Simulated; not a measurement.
## MoPt2 (Immm) under several functionals

Plane-wave DFT with scalar-relativistic PAW potentials. The same structure was relaxed (cell and atoms, symmetry kept) in separate runs at each level. No spin polarisation.

Question: How do the levels PBE, PBEsol, r2SCAN compare?

Answer:
| level | cutoff (eV) | k mesh | V (Å³/atom) | a (Å) | b (Å) | c (Å) | B0 (GPa) |
| --- | --- | --- | --- | --- | --- | --- | --- |
| PBEsol | 420 | 18×18×18 | 14.867 | 2.745 | 3.933 | 8.263 | 305 |
| r2SCAN | 500 | 18×18×18 | 15.106 | 2.758 | 3.955 | 8.307 | – |
| PBE | 420 | 18×18×18 | 15.387 | 2.778 | 3.974 | 8.361 | – |

The usual order of volumes, PBEsol < PBE, holds here (14.867, 15.387 Å³/atom). As a rule PBEsol, built on the gradient expansion of slowly varying densities, lies between LDA and PBE; PBE's stronger gradient term for exchange weakens bonds. r2SCAN lies 1.8 % under PBE in volume.

Spin–orbit coupling is left out, which can shift energies with elements as heavy as these.

Run times: 8 of the runs behind this (inputs of 3 atoms) took 80 s to 10 min of wall time each (median 2.8 min), on 1 to 2 threads of various Arm Neoverse and Intel Xeon processors. The hosts were shared with other jobs. The program was a development build.
